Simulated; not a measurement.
# NbIr: a single-point run

Aim: a sound single-point run of NbIr. The structure is shown as the input types it.

Method: DFT, PBE, PAW with the program's default frozen-core files, scalar-relativistic.

2 further runs of the same task are left out: 2 that didn't finish.

## 1. Starting point

Symmetry: P4/mmm, No. 123, tetragonal system. The conventional cell has a = 2.850 Å, b = 2.850 Å, c = 3.861 Å, α = 90.00°, β = 90.00°, γ = 90.00°. Nb (site symmetry 4/mmm) is surrounded by 8 Ir at 2.79 Å and 4 Nb at 2.85 Å. Around Ir (site symmetry 4/mmm) lie 8 Nb at 2.79 Å and 4 Ir at 2.85 Å.

As a file:

```
Nb Ir
1.0
     2.85035    0.00000    0.00000
     0.00000    2.85035    0.00000
     0.00000    0.00000    3.86100
Nb Ir
1 1
Direct
  0.50000 0.50000 0.50000
  0.00000 0.00000 0.00000
```

## 2. The calculation

File input.yaml:

```yaml
crystal:
  lattice:
    - [2.850347435, 0.0, 0.0]
    - [0.0, 2.850347435, 0.0]
    - [0.0, 0.0, 3.861]
  atoms:
    - { symbol: Nb, position: [0.5, 0.5, 0.5] }
    - { symbol: Ir, position: [0.0, 0.0, 0.0] }
kpoints:
  mp_grid: { grid: [11, 11, 8] }
scf:
  occupations: { method: fermi_dirac, width: 0.05 }
  max_iter: 60
hamiltonian:
  xc: pbe
  pseudopotentials: { kind: paw }
output:
  forces: true
  stress: true
  eigenvalues: true
  efg: { contact_densities: true }
  populations: true
basis:
  ecutrho_ratio: 2
```

Launch:

```sh
$ dft run input.yaml --threads 1 --pin off --max-ram 2048MiB --backend cpu --events-out ev --progress --plain --runs-dir out
```

What happens when this is run?

This run ends as converged, with warnings (cutoff below recommended, gradients without spin orbit). Its log warns: «basis.ecutrho_ratio = 2 (ecutrho = 840 eV) is below the records' recommended 1680 eV»

In the input, basis.ecutrho_ratio is 2. The risk: density grid too coarse. The run converged, but that does not make its result sound.

Run again and compare: delete basis.ecutrho_ratio (the default then holds).

Time and hardware: of two timed runs behind this (inputs of 2 atoms), the shorter needed 3.3 s of wall time and the longer 3.4 s, on one thread of AMD EPYC 9R45 (Zen 5). The hosts were shared, and the program was a development build.
